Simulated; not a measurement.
The system is NaVS2.

```
CELL_PARAMETERS angstrom
1.79930 1.03883 6.46105
-1.79930 1.03883 6.46105
0.00000 -2.07765 6.46105
ATOMIC_POSITIONS crystal
V 0.00000 0.00000 0.00000
S 0.73562 0.73562 0.73562
S 0.26438 0.26438 0.26438
Na 0.50000 0.50000 0.50000
```

The cell comes from a database or a generator and needn't be the stable form of this composition.

Base run:

| Quantity | Value |
| --- | --- |
| Program | unnamed code |
| Functional | PBE |
| Potentials or basis | built-in PAW |
| Cutoff | 420 eV (not typed: the program's choice for these potentials) |
| k mesh | 9 × 9 × 9 |
| Occupations | fermi-dirac, width 0.05 eV |
| Spin | no spin polarisation |

Its results: band gap on the k mesh none (metal or under the smearing width); pressure -3.9 GPa; largest force 0.179 eV/Å.

Question: The run is repeated on the same cell with these changes: spin from no spin polarisation to collinear spin, ferromagnetic start. What comes out?

Answer: Band gap on the k mesh none (metal or under the smearing width); pressure -0.2 GPa; net moment 2.00 μB per cell; site moments V +1.74; S -0.04; Na -0.00 μB; largest force 0.192 eV/Å.

Time and hardware: of two timed runs behind this (PBE single point; inputs of 4 atoms), the shorter took 4.2 s of wall time and the longer 10 s, on 2 threads of Intel Xeon Platinum 8259CL (Skylake/Cascade Lake). The hosts were shared, so the times are rough. The program was a development build.
